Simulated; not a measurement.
BiAu$_{2}$ (Fd-3m): electronic heat capacity and spin susceptibility from the density of states

Method: DFT PBE, scalar-relativistic, plane waves, PAW.

Plane waves to 420 eV, a k mesh through Γ of 8×8×8 on the computed 6-atom cell and Gaussian smearing (0.10 eV); no spin polarisation.

Relaxed cell: Fd-3m, a = 8.085 Å, b = 8.085 Å, c = 8.085 Å, α = 90.00°, β = 90.00°, γ = 90.00°, 6 atoms in the primitive cell. Whether it is the stable form of this composition wasn't checked.

The density of states at the Fermi level is 1.137 states/eV in the cell of 6 atoms (2 formula units; both spins, tetrahedra on a 12×12×12 mesh).

Task: What Sommerfeld coefficient and Pauli susceptibility does this give?

Result: Per formula unit N(E_F) = 0.568 states/eV. γ = (π²/3) k_B² N(E_F) N_A = 2.357 mJ/(mol K²) per state/eV, so γ = 1.3 mJ/(mol K²), a mole of formula units. χ_P = μ_B² N(E_F) N_A = 3.23×10⁻⁵ emu/mol per state/eV gives 1.8×10⁻⁵ emu/mol. This is the bare band result: a measured γ of the same phase is as a rule larger by a factor 1 + λ from phonons and spin fluctuations, the spin part of χ is larger by the Stoner factor, and a measured χ also holds orbital and core terms. N(E_F) at one energy is sensitive to the mesh where the density of states has sharp peaks.

Spin-orbit coupling is left out, which matters for the bands of heavy elements.

A run of the PBE single point behind this (6 atoms in its input) took 84 s of wall time on one thread of Arm Neoverse V2. Command: `dft run input.yaml --threads 1 --pin off --max-ram 2560MiB --backend cpu --events-out ev --progress --plain --runs-dir out`. The host was shared with other jobs. The program was a development build.
